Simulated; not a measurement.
Input and command of a calculation (plane waves; scalar-relativistic PAW potentials unless the input names others):

```yaml
crystal:
  lattice:
    - [3.1078719074, 0.0, 0.0]
    - [-1.5539359537, 2.6914960235, 0.0]
    - [0.0, 0.0, 5.1232242124]
  atoms:
    - { symbol: Li, position: [0.6666666667, 0.3333333333, 0.3699144166] }
    - { symbol: Li, position: [0.3333333333, 0.6666666667, 0.6300855834] }
    - { symbol: Mn, position: [0.0, 0.0, 0.0], spin: 4.6 }
    - { symbol: O, position: [0.3333333333, 0.6666666667, 0.2504131092], spin: 0.15 }
    - { symbol: O, position: [0.6666666667, 0.3333333333, 0.7495868908], spin: 0.15 }
basis:
  ecutwfc: 420
kpoints:
  mp_grid: { grid: [12, 12, 6] }
hamiltonian:
  xc: pbe
scf:
  occupations: { method: methfessel_paxton, width: 1.0 }
  max_iter: 60
output:
  forces: true
  eigenvalues: true
  stress: true
magnetization:
  spin_polarized: true
```

```bash
dft run input.yaml --threads 1 --pin off --max-ram 2560MiB --backend cpu --events-out ev --progress --plain --runs-dir out
```

Abridged log:
```
Basis set: ecut = 420 eV, 833 PW (Γ), exchange–correlation on 48×48×72 points (8 copies of the dense FFT grid, shifted against one another)
Bands: 26, of which v1, the nominal top of the filled ones, is band 17 counted from 1 (16 counted from 0)
Symmetry: 12 space group operations
k-points: 100 of 864
SCF iter   1: F=—  HF=-5450.168660 eV  |F-HF|=—  |Δ(HF+E_count)|=         —  Δρ=2.51e-1 (↑1.04e-1 ↓2.51e-1) dr2=5.17e1  dr2_m=2.77e0  M=3.100 μB ∫|m|=3.101 μB  β_m=0.30  ethr=3.10e-3  ⟨swp⟩=5.0  Hψ=19299  notcnv=0
spin=Collinear: Kerker preconditioning applied to the charge; magnetization (m = ρ↑ − ρ↓) channel mixes plain (no charge-response kernel on spin).
SCF iter   2: F=—  HF=-5445.735373 eV  |F-HF|=—  |Δ(HF+E_count)|=    4.43e0  S|Δr|=    0.00e0  Δρ=4.35e-2 (↑4.21e-2 ↓4.35e-2) dr2=1.42e0  dr2_m=3.58e-1  M=4.797 μB ∫|m|=4.797 μB  β_m=0.30  ethr=3.10e-3  ⟨swp⟩=2.5  Hψ=11966  notcnv=1  defer=381
spin-set hold released at iteration 2 (site moments show no strong build): the magnetisation degrees of freedom join the quasi-Newton model from the next iteration; the mixer history was kept
SCF iter   3: F=—  HF=-5445.670607 eV  |F-HF|=—  |Δ(HF+E_count)|=   6.48e-2  S|Δr|=    0.00e0  Δρ=3.19e-2 (↑3.19e-2 ↓2.64e-2) dr2=5.20e-1  dr2_m=2.17e-1  M=4.848 μB ∫|m|=4.848 μB  β_m=0.14  ethr=3.10e-3  ⟨swp⟩=1.8  Hψ=7518  notcnv=0  defer=282
SCF iter   4: F=—  HF=-5445.747401 eV  |F-HF|=—  |Δ(HF+E_count)|=   7.68e-2  S|Δr|=    0.00e0  Δρ=2.28e-2 (↑2.28e-2 ↓1.49e-2) dr2=2.15e-1  dr2_m=9.40e-2  M=4.903 μB ∫|m|=4.903 μB  β_m=0.42  ethr=1.58e-3  ⟨swp⟩=2.1  Hψ=7256  notcnv=0  defer=279
SCF iter   5: F=—  HF=-5445.849051 eV  |F-HF|=—  |Δ(HF+E_count)|=   1.02e-1  S|Δr|=    0.00e0  Δρ=3.64e-3 (↑3.22e-3 ↓3.64e-3) dr2=1.61e-2  dr2_m=1.37e-3  M=4.995 μB ∫|m|=4.995 μB  β_m=0.71  ethr=6.53e-4  ⟨swp⟩=2.0  Hψ=8839  notcnv=0  defer=274
SCF iter   6: F=—  HF=-5445.853329 eV  |F-HF|=—  |Δ(HF+E_count)|=   4.28e-3  S|Δr|=    0.00e0  Δρ=2.32e-3 (↑2.32e-3 ↓2.12e-3) dr2=4.77e-3  dr2_m=8.50e-4  M=4.993 μB ∫|m|=4.994 μB  β_m=0.86  ethr=4.88e-5  ⟨swp⟩=1.5  Hψ=5943  notcnv=0  defer=274
SCF iter   7: F=—  HF=-5445.856932 eV  |F-HF|=—  |Δ(HF+E_count)|=   3.60e-3  S|Δr|=    0.00e0  Δρ=1.26e-3 (↑1.26e-3 ↓5.63e-4) dr2=9.73e-4  dr2_m=1.14e-4  M=4.992 μB ∫|m|=4.993 μB  β_m=0.75  ethr=1.45e-5  ⟨swp⟩=2.6  Hψ=7324  notcnv=0  defer=274
SCF iter   8: F=—  HF=-5445.856931 eV  |F-HF|=—  |Δ(HF+E_count)|=   1.77e-6  S|Δr|=    0.00e0  Δρ=3.29e-4 (↑2.95e-4 ↓3.29e-4) dr2=2.11e-4  dr2_m=4.51e-6  M=4.992 μB ∫|m|=4.992 μB  β_m=0.87  ethr=2.95e-6  ⟨swp⟩=2.5  Hψ=8151  notcnv=0  defer=274
SCF iter   9: F=—  HF=-5445.857061 eV  |F-HF|=—  |Δ(HF+E_count)|=   1.30e-4  S|Δr|=    0.00e0  Δρ=2.92e-4 (↑1.11e-4 ↓2.92e-4) dr2=7.39e-5  dr2_m=1.04e-5  M=4.992 μB ∫|m|=4.992 μB  β_m=0.92  ethr=6.40e-7  ⟨swp⟩=2.1  Hψ=6504  notcnv=0  defer=274
SCF iter  10: F=—  HF=-5445.857026 eV  |F-HF|=—  |Δ(HF+E_count)|=   3.46e-5  S|Δr|=    0.00e0  Δρ=5.95e-5 (↑5.72e-5 ↓5.95e-5) dr2=3.85e-6  dr2_m=1.75e-7  M=4.991 μB ∫|m|=4.992 μB  β_m=0.94  ethr=2.24e-7  ⟨swp⟩=2.3  Hψ=6542  notcnv=0  defer=278
SCF iter  11: F=—  HF=-5445.857026 eV  |F-HF|=—  |Δ(HF+E_count)|=   4.66e-7  S|Δr|=    0.00e0  Δρ=1.44e-5 (↑1.07e-5 ↓1.44e-5) dr2=5.30e-7  dr2_m=2.72e-8  M=4.991 μB ∫|m|=4.992 μB  β_m=0.97  ethr=1.17e-8  ⟨swp⟩=2.4  Hψ=7772  notcnv=0  defer=278
SCF iter  12: F=-5445.857026 eV  HF=-5445.857026 eV  |F-HF|=3.61e-8  |Δ(HF+E_count)|=   8.64e-8  S|Δr|=    0.00e0  Δρ=7.03e-6 (↑5.01e-6 ↓7.03e-6) dr2=6.44e-8  dr2_m=3.29e-9  M=4.991 μB ∫|m|=4.992 μB  β_m=0.98  ethr=3.03e-10  ⟨swp⟩=8.7  Hψ=21527  notcnv=0
SCF iter  13: F=-5445.857026 eV  HF=-5445.857026 eV  |F-HF|=4.23e-9  |Δ(HF+E_count)|=   4.30e-9  S|Δr|=    0.00e0  Δρ=2.41e-6 (↑2.41e-6 ↓2.22e-6) dr2=7.41e-9  dr2_m=5.21e-11  M=4.991 μB ∫|m|=4.992 μB  ethr=1.95e-10  ⟨swp⟩=2.0  Hψ=14314  notcnv=0
SCF 1 converged in 13 iterations: F = -5445.857026 eV  dr2 = 7.41e-9
this state was not tested for a lower state beside it, because cold or Methfessel-Paxton smearing, or corrected tetrahedra, fill the levels in a way that the test cannot read (fill_not_monotonic; see scf.lower_state_search)
SCF converged after 13 iterations
an eigenvalue changed by more than its tolerance at an iteration that met the thresholds in force, so the SCF went on 1 time: the last check found none over its tolerance
Magnetization: 4.9912 μB (18.9956 up, 14.0044 down)
Absolute magnetization: 4.9918 μB (∫|ρ↑−ρ↓|, with the PAW one-centre terms)
Spin contamination: 0.0071 ħ² per cell (⟨S²⟩ above its minimum at these occupations)
Per-site moments (μB) at R_I (Å): [(0.00658966, 0.78206025), (0.00658966, 0.78206025), (4.12033768, 0.90988867), (0.15187025, 0.78206025), (0.15187025, 0.78206025)]
Free energy (F): -5445.857026 eV
Harris-Foulkes:  -5445.857026 eV  (|F-HF|=4.23e-9)
Internal energy: -5446.003953 eV  (E = F + TS)
E sigma→0 (E₀):  -5445.893758 eV
Entropy (-TS):   0.146927 eV (29.385 meV/atom)
Fermi energy:    10.549619 eV
Step filling:    the computed levels leave a gap of 0.8657 eV = 0.9 smearing widths at the electron count; against every level under it full and every level over it empty, smearing changes F+E_penalty+E_count by +85.746 meV and its σ→0 estimate by +49.015 meV
--- Forces (eV/Å), atoms counted from 1 ---
  atom   1  Li     0.00000000     0.00000000     0.00044874
  atom   2  Li     0.00000000     0.00000000    -0.00044874
  atom   3  Mn     0.00000000     0.00000000     0.00000000
  atom   4  O      0.00000000     0.00000000    -0.00696632
  atom   5  O      0.00000000     0.00000000     0.00696632
--- Stress (GPa, compression-positive) ---
       11.676613       0.000000       0.000000
        0.000000      11.676613       0.000000
        0.000000       0.000000      11.975941
  P = ⅓ Tr σ = 11.7764 GPa (117.764 kbar)
```

What should be changed?

The fault is a smearing of electronvolts (scf.occupations: {"method": "gaussian", "width": 0.02} → {"method": "methfessel_paxton", "width": 1.0}, the first being the value of the sound run). Setting it back cures it. The run converged all the same, with an energy at zero smearing 9.81 meV/atom above the reference's, pressure 11.78 GPa, largest force 0.007 eV/Å, gap on the mesh 0.87 eV, so convergence alone doesn't show that an input is right. A reference run on usual settings, whose relaxation ended at this geometry, converged, and the end of its own relaxation has pressure 12.19 GPa, largest force 0.007 eV/Å, gap on the mesh 0.87 eV (its cell was held, or driven to that pressure on purpose).

It took 44 s on 1 thread of Intel(R) Xeon(R) Processor @ 2.50GHz (Skylake/Cascade Lake), with other jobs on the host, peak memory 0.47 GiB.